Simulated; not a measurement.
# Structures of Cu$_{2}$Se: which is lowest?

Plane-wave DFT with scalar-relativistic PAW potentials, cutoff 420 eV, Γ-centred meshes chosen by cell and gap, Gaussian smearing with energies taken to zero width. Every cell was relaxed (cell and atoms) in a run of its own, within the symmetry of its start. Functional: PBEsol.

Relaxed structures (starts from databases or built by putting these elements on another compound's sites):
A. Pn-3m, 6 atoms in the computed cell, a = 5.140 Å; sites (symmetry × multiplicity) Cu .-3m × 4, Se -43m × 2; start: built
B. Fm-3m, 3 atoms in the computed cell, a = 5.719 Å; sites (symmetry × multiplicity) Cu -43m × 8, Se m-3m × 4; start: built
C. F-43m, 3 atoms in the computed cell, a = 5.691 Å; sites (symmetry × multiplicity) Cu -43m × 4 + -43m × 4, Se -43m × 4; start: database

**Question.** Rank them by energy. Could pressure change the order?

**Answer.**
```tsv
structure	group	E − E(lowest) (meV/atom)	V (Å³/atom)	gap on mesh (eV)
B	Fm-3m	0.0	15.59	0.00
C	F-43m	14.0	15.36	0.00
A	Pn-3m	176	22.63	1.66
```

B is lowest, 14 meV/atom under C. The two lowest differ in volume by under 3 %, too little for a first-order estimate of what pressure does to that pair (other pairs aren't weighed here); with rigid cells even 3 % in favour of the higher one would need about 5 GPa. Other structures may lie lower than all of these, and vibrations aren't counted.

Timing: 3 timed runs behind this (PBEsol cell relaxation; inputs of 3 to 6 atoms) took 7.3 to 81 s of wall time each, on one thread of Arm Neoverse V1 (where recorded). Some hosts were shared, so the times are rough. The program was a development build.
